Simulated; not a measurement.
# InAgTe2 (I-42d): seeking the equilibrium cell

Aim: the volume at which the pressure of InAgTe2 (I-42d) vanishes.

Method: DFT PBE, scalar-relativistic, plane waves, PAW.

## Step 1: The structure to begin with

It takes space group I-42d (No. 122, tetragonal). Conventional cell: a = 6.467 Å, b = 6.467 Å, c = 12.633 Å, α = 90.00°, β = 90.00°, γ = 90.00°. Around In (site symmetry -4) lie 4 Te at 2.74 Å. Around Ag (site symmetry -4) lie 4 Te at 2.82 Å. Te (site symmetry 2) is surrounded by 2 In at 2.74 Å and 2 Ag at 2.82 Å.

Coordinates:

```cif
data_structure
_symmetry_space_group_name_H-M 'I-42d'
_symmetry_Int_Tables_number 122
_cell_length_a 6.4672
_cell_length_b 6.4672
_cell_length_c 12.6331
_cell_angle_alpha 90.000
_cell_angle_beta 90.000
_cell_angle_gamma 90.000
_cell_volume 528.38
loop_
_atom_site_label
_atom_site_type_symbol
_atom_site_symmetry_multiplicity
_atom_site_Wyckoff_symbol
_atom_site_fract_x
_atom_site_fract_y
_atom_site_fract_z
_atom_site_occupancy
In1 In 4 b 0.50000 0.50000 0.00000 1
Ag1 Ag 4 a 0.00000 0.00000 0.00000 1
Te1 Te 8 d 0.26180 0.25000 0.12500 1
```

## Step 2: First run, at the start cell

Input file input.yaml:

```yaml
crystal:
  lattice:
    - [-3.2336, 3.2336, 6.31655]
    - [3.2336, -3.2336, 6.31655]
    - [3.2336, 3.2336, -6.31655]
  atoms:
    - { symbol: In, position: [0.5, 0.5, 0.0] }
    - { symbol: In, position: [0.25, 0.75, 0.5] }
    - { symbol: Ag, position: [0.0, 0.0, 0.0] }
    - { symbol: Ag, position: [0.75, 0.25, 0.5] }
    - { symbol: Te, position: [0.375, 0.3868, 0.5118] }
    - { symbol: Te, position: [0.6132, 0.125, 0.9882] }
    - { symbol: Te, position: [0.875, 0.8632, 0.4882] }
    - { symbol: Te, position: [0.1368, 0.625, 0.0118] }
basis:
  ecutwfc: 420
  ecutrho_ratio: 4
kpoints:
  mp_grid: { grid: [6, 6, 6] }
hamiltonian:
  xc: pbe
scf:
  occupations: { method: gaussian, width: 0.05 }
output:
  forces: true
  stress: true
  eigenvalues: true
relax:
  f_tol: 0.01
  max_steps: 60
  cell: { stress_tol: 0.04 }
```

Started as:

```sh
dft run input.yaml --threads 2 --pin off --max-ram 5120MiB --backend cpu --events-out ev --progress --plain --runs-dir out
```

What does the calculation give? Wanted: volume; pressure; conventional cell; gap on the mesh.

**Answer**, as computed:

| quantity | value |
| --- | --- |
| volume | 35.065 Å³/atom |
| pressure | -0.01 GPa |
| conventional cell | a = 6.570 Å, b = 6.570 Å, c = 12.998 Å, α = 90.00°, β = 90.00°, γ = 90.00° |
| gap on the mesh | 0.05 eV |

The volume went from 33.02 to 35.06 Å³/atom (+6.2 %), where 0.01 GPa is left. Against the measured lattice constant a of InAgTe2, 6.45741 Å (powder; “NMR study of AgInTe2 at normal and high pressure”, 2022, arxiv:2201.13116), the calculated 6.570 Å is off by +1.7 %. The calculation has no thermal expansion or zero-point motion.

**Sources of the measured values.**

Q: What are the cell dimensions?
A: Rietveld refinement of powder X-ray data gives a = 6.45741 ± 0.00006 Å and c = 12.65146 ± 0.00017 Å for melt-grown material annealed at 400 °C [1]. Thermal expansion should lengthen a by a few tenths of a percent over a static calculation; c need not follow, since related silver chalcopyrites contract along c on heating.

Q: Where do the NMR lines lie?
A: In fine powder, ¹²⁵Te appears at −630 ppm relative to Te(CH₃)₂, and the narrow ¹¹⁵In peak at about −481 ppm relative to In(NO₃)₃ [1]. The tellurium line is about 250 ppm wide and sample spinning does not narrow it; the source suggests some cation disorder [1].

Q: How large is the indium quadrupole interaction?
A: A first-order fit to the ¹¹⁵In powder spectrum, which lacks sharp singularities, gives ν_Q ≈ 90 kHz and η = 0.3 [1]. In the usual convention for spin 9/2, C_Q is 24 times ν_Q. The ideal indium site requires η = 0, so the fitted asymmetry is no test of the ordered crystal.

Q: What happens under pressure?
A: On compression, the ¹¹⁵In quadrupole interaction rises sharply at about 3 GPa, which the source reads as a transition to a phase with non-cubic local symmetry [1].

Sources

[1] "NMR study of AgInTe$_2$ at normal and high pressure" (2022, arXiv:2201.13116)

From “NMR study of AgInTe2 at normal and high pressure”, 2022, arxiv:2201.13116, for a powder of InAgTe2: lattice constant a 6.45741 ± 0.00006 Å.

Timing: the PBE cell relaxation behind this (8 atoms in its input) took 3.9 min on 2 threads of Intel Xeon Platinum 8259CL (Skylake/Cascade Lake), with a peak memory of 0.96 GiB. The host was shared with other jobs. The program was a development build.
